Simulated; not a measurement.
SnAs:

```xyz
2
Lattice="0.0000 2.8405 2.8405 2.8405 0.0000 2.8405 2.8405 2.8405 0.0000" Properties=species:S:1:pos:R:3 pbc="T T T"
Sn    0.0000    0.0000    0.0000
As    2.8405    2.8405    2.8405
```

Program: an electronic-structure code. Alike in all runs: cell as given. Hardware: 1 thread of Arm Neoverse V2, on a shared host.

Question: Order these runs on this cell by their wall time, lowest first.
A. task single point; level PBE; potentials or basis all-electron LAPW, scalar-relativistic; spin off; k mesh 6 × 6 × 6; cutoff (eV) 191; smearing fermi-dirac 0.03 eV; basis error allowed 0.004 eV/atom
B. task band structure; level PBEsol; potentials or basis all-electron LAPW, relativistic spinors; spin SOC, no magnetisation; k mesh 6 × 6 × 6; cutoff (eV) 228; smearing fermi-dirac 0.05 eV; basis error allowed 0.001 eV/atom
C. task single point; level PBE; potentials or basis all-electron LAPW, scalar-relativistic; spin off; k mesh 8 × 8 × 8; cutoff (eV) 228; smearing gaussian 0.013 eV; basis error allowed 0.001 eV/atom

Answer: A (2.8 s), C (6.5 s), B (64 s).

Caveats: the k mesh is thin for a metal, which can move the energy by tens of meV per atom (some runs).
